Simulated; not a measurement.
**Si: a slab and its surfaces, (100), 2 layers**

What do the surfaces of Si (100), 2 layers cost, and how tightly do they hold an electron? The runs shown use LAPW. Companion runs by PAW are cited. Its runs: bulk in the slab's orientation (LAPW); the reference run (LAPW); atoms relaxed (LAPW); field of 0.5 V/Å along the normal (LAPW); no images along the normal (LAPW).

Method: DFT, PBEsol, all-electron LAPW, scalar-relativistic.

## (1) The system as given

It takes space group Fd-3m (No. 227, cubic). The conventional cell has a = 5.434 Å, b = 5.434 Å, c = 5.434 Å, α = 90.00°, β = 90.00°, γ = 90.00°. Around Si (site symmetry -43m) lie 4 Si at 2.35 Å.

Structure file:

```xyz
4
Lattice="2.7170 2.7170 0.0000 -2.7170 2.7170 0.0000 0.0000 0.0000 5.4340" Properties=species:S:1:pos:R:3 pbc="T T T"
Si   -0.6792    2.0377    2.0377
Si    2.0377    2.0377    4.7547
Si    0.6792    0.6792    0.6792
Si    0.6792    3.3962    3.3962
```

Atoms are numbered in the order of the input: Si1, Si2, Si3, Si4.

## (2) Bulk in the slab's orientation, LAPW

input.yaml

```yaml
crystal:
  lattice:
    - [2.7169994271, 2.7169994271, 0.0]
    - [-2.7169994271, 2.7169994271, 0.0]
    - [0.0, 0.0, 5.4339988542]
  atoms:
    - { symbol: Si, position: [0.25, 0.5, 0.375] }
    - { symbol: Si, position: [0.75, 0.0, 0.875] }
    - { symbol: Si, position: [0.25, 0.0, 0.125] }
    - { symbol: Si, position: [0.75, 0.5, 0.625] }
kpoints:
  mp_grid: { grid: [7, 7, 5] }
scf:
  occupations: { method: fermi_dirac, width: 0.02 }
hamiltonian:
  xc: pbesol
  pseudopotentials: { kind: all_electron, lapw: { basis_error: 0.001 } }
output:
  forces: true
  stress: true
  eigenvalues: true
```

Launch:

```console
dft run input.yaml --threads 2 --pin off --max-ram 4096MiB --backend cpu --events-out ev --progress --plain --runs-dir out
```

The runs that follow: Slab as cut, LAPW; Atoms relaxed, LAPW; Field of 0.5 V/Å along the normal, LAPW; No images along the normal, LAPW.

Before running it: what results should come out? Wanted: surface energy; work function (for each run or level that gives them).

**Answer**, as computed:

| quantity | value |
| --- | --- |
| surface energy (LAPW, relaxed) | 1.72 J/m² |
| work function (LAPW, relaxed) | 4.70 eV |
| surface energy (PAW, relaxed) | 1.72 J/m² |
| work function (PAW, relaxed) | 4.70 eV |

What this shows: By LAPW the surface costs 1.78 J/m² as cut and 1.72 J/m² relaxed. The field of 0.5 V/Å along the normal induces a dipole of 0.149 e·Å per cell (LAPW). The field of 0.5 V/Å along the normal induces a dipole of 0.149 e·Å per cell (PAW). Thickness wasn't converged, and no reconstruction was sought.

**Sources of the measured values.**

Silicon, diamond-cubic phase (Si-I, Fd-3m): measured properties

Q: What are the lattice dimensions?
A: X-ray diffraction at room temperature on 99.999% pure silicon compressed in helium gives a zero-pressure volume of 20.021 ± 0.001 Å³ per atom from a Vinet fit [2]. A Birch–Murnaghan fit to the same data gives about 0.01 Å³ less [2], so the choice of equation outweighs the quoted error. EXAFS on a reference crystal gives a Si–Si distance of 2.355 ± 0.003 Å [8]. A static calculation omits zero-point expansion, which enlarges the volume by roughly 0.5%; thermal expansion up to room temperature adds much less.

Q: How stiff is the crystal?
A: Phonon imaging of an undoped [100] platelet at ambient conditions gives C₁₁ = 165.7, C₁₂ = 63.9 and C₄₄ = 79.5 GPa, from a fit that leaves out the undetected fast transverse mode [6]. At 7.75 GPa the constants are 196.9, 104 and 80 GPa [6]. The ambient set implies a bulk modulus near 98 GPa, the usual value. The Vinet fit gives 101.5 ± 0.3 GPa with a pressure derivative of 3.43 ± 0.05 [2]; this derivative is unusually low (about 4.2 is usual), and since the two parameters are correlated, they are best used together. For the third-order combination C₁₁₁ + 2C₁₁₂, phonon imaging gives −1860 GPa, beside −1854 and −1729 GPa quoted from earlier experiments [6].

Q: What is the band gap?
A: The indirect optical gap is 1.1230 ± 0.0023 eV at 293 K, measured by transmittance on a non-irradiated, high-resistivity phosphorus-doped crystal [1]. It is the intercept of a straight line fitted to the square root of the absorption coefficient between 1.2 and 1.3 eV [1], so it still contains phonon and exciton energies. Electron–phonon coupling places the gap below that of a static lattice: zero-point motion lowers it by roughly 0.06 eV, and warming to room temperature by roughly another 0.05 eV.

Q: What other spectroscopic values are there?
A: Second-derivative ellipsometry at room temperature places the E₁ and E₂ critical points at 3.4 and 4.3 eV; the silicon wafer lay under a suboxide layer, and the source assigns both features to the wafer [4]. The refractive index, derived from reflectance, is 3.476 ± 0.014 at 1543 nm and 3.441 ± 0.025 at 2140 nm [3]. At 2504 and 3011 nm it is 3.31 and 3.30, each ± 0.16 [3]; this apparent drop lies within the error and should not be read as dispersion. The Raman line of a silicon substrate beneath ReS₂ lies at 520.7 cm⁻¹ at room temperature [5]. In photoemission from clean p-type Si(100), the Si 2p level lies 98.90 ± 0.05 eV below the valence-band edge, which was found by linear extrapolation [7].

Q: Up to what pressure does this phase persist?
A: On compression in helium at room temperature, diffraction peaks of the β-tin and Imma phases appear at 13.1 GPa, alongside those of the diamond phase [2]. This is an onset on loading, and the equilibrium transition pressure may be lower.

Sources

[1] "Influence of radiation damage on the absorption of near-infrared light in silicon" (2019, arXiv:1905.03874)
[2] "Quasi-hydrostatic equation of state of silicon up to 1 megabar at ambient temperature" (2019, doi:10.1038/s41598-019-51931-1)
[3] "Tunable Optical Coherence Tomography in the Infrared Range Using Visible Photons" (2017, arXiv:1710.02343)
[4] "Investigation of physical and electrical properties of a suboxide layer at Si/Si-hexafluoride interface" (2024, doi:10.1038/s41598-024-63377-1)
[5] "Raman vibrational spectra of bulk to monolayer ReS2 with lower symmetry" (2015, arXiv:1502.02835)
[6] "Equation of State, Stability, Anisotropy and Nonlinear Elasticity of Diamond-Cubic (ZB) Silicon by Phonon Imaging at High Pressure" (2010, arXiv:1007.2730)
[7] "Effects of Annealing Ambient on the Characteristics of LaAlO3 Films Grown by Atomic Layer Deposition" (2017, doi:10.1186/s11671-017-1889-z)
[8] "High resolution scanning tunnelling microscopy and extended x-ray-absorption fine structure study of the (533) silicide structure on Cu(001)" (2013, arXiv:1308.2076)

Timing: 11 timed runs behind this (inputs of 2 to 4 atoms) needed 0.69 to 12 s of wall time each (median 3.5 s), on 2 threads of Intel Xeon Platinum 8488C (Sapphire Rapids). The hosts were shared, and the program was a development build.
